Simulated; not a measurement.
Crystal: Al2O3.

```
CELL_PARAMETERS angstrom
4.43348 -2.86990 0.00000
4.43348 2.86990 0.00000
-2.18855 0.00000 4.65786
ATOMIC_POSITIONS crystal
Al 0.74202 0.92725 0.41896
Al 0.25798 0.07275 0.58104
Al 0.92725 0.74202 0.91896
Al 0.07275 0.25798 0.08104
O 0.39269 0.18062 0.35495
O 0.95736 0.04264 0.25000
O 0.81938 0.60731 0.14505
O 0.60731 0.81938 0.64505
O 0.04264 0.95736 0.75000
O 0.18062 0.39269 0.85495
```

The cell comes from a database or a generator and needn't be the stable form of this composition.

Base run:

```yaml
Program: an electronic-structure code
Functional: PBEsol
Potentials_or_basis: built-in PAW
Cutoff: 420 eV
Density_cutoff: 1680 eV
k_mesh: 6 × 6 × 6
Occupations: fermi-dirac, width 0.05 eV
Spin: no spin polarisation
```

Its results: band gap on the k mesh 4.48 eV, direct; pressure -2.6 GPa; largest force 0.124 eV/Å.

Q: After a change of settings the same cell gave: band gap on the k mesh 5.25 eV, direct; pressure -4.6 GPa; largest force 0.225 eV/Å. Which change was it?
A. functional from PBEsol to BLYP
B. functional from PBEsol to r2SCAN; cutoff from 420 eV to 500 eV; density cutoff from 1680 eV to 2000 eV
C. functional from PBEsol to LDA

A: B.

r2SCAN gives the wider gap, since meta-GGAs in the generalised Kohn-Sham scheme recover part of the derivative discontinuity.

Caveats: the PAW data sets come from PBE, with cores solved anew for the run's functional, which leaves a small shift of forces and pressure; the density of states is complete only up to the lowest level of the last band computed (some runs).

Not every run made on this cell is shown here.

Timing: 4 timed runs behind this (inputs of 10 atoms) needed 16 to 33 s of wall time each, on 4 threads of Arm Neoverse V1 or Arm Neoverse V2. For example: PBEsol band structure, 16 s. Launch command: `dft run input.yaml --threads 4 --pin off --max-ram 11264MiB --backend cpu --events-out ev --progress --plain --runs-dir out`. The hosts were shared, so the times are rough. The program was a development build.
